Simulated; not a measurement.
RhB: how the energy converges with the cutoff

RhB, P6_3/mmc, a = 3.377 Å, c = 4.096 Å. The structure is a Materials Project entry; whether it is the stable form wasn't checked. The program: PBE, PAW, cutoff varied, Γ-centred 15×15×10 mesh on 4 atoms, Gaussian smearing 0.10 eV; no spin polarisation. Single points at one geometry, the cutoff alone changed; ΔE is the energy at zero smearing over the run at 600 eV. The runs up to 350 eV lie under the cutoff recommended for these PAW datasets.

```tsv
cutoff (eV)	ΔE (meV/atom)
200	5391.63
250	909.00
300	?
350	13.62
420	2.18
500	0.32
```

Task: Assume ΔE falls exponentially with the cutoff, fit y = ln ΔE against x, the cutoff in eV, to the other rows, and predict the missing value.

Result: y = 8.593, 6.812, 2.612, 0.779, -1.139. Means x = 344.0, y = 3.5314; Σ(Δx)² = 59720, ΣΔxΔy = -1981; the slope is their ratio. y = 14.94 − 0.03316 x, a factor of ten per 69 eV. At 300 eV this gives ΔE = 147.23 meV/atom. The run gave 117.19, a ratio of 1.26. Between neighbouring rows the decay runs from a factor of ten per 53 eV to one per 96 eV, so one exponential is only a rough guide. The fast fall gives way to a slow tail.

Run times: 7 of the runs behind this (PBE single point; inputs of 4 atoms) needed 0.95 to 3 s of wall time each (median 1.5 s), on 2 threads (processor not recorded). The program was a development build.
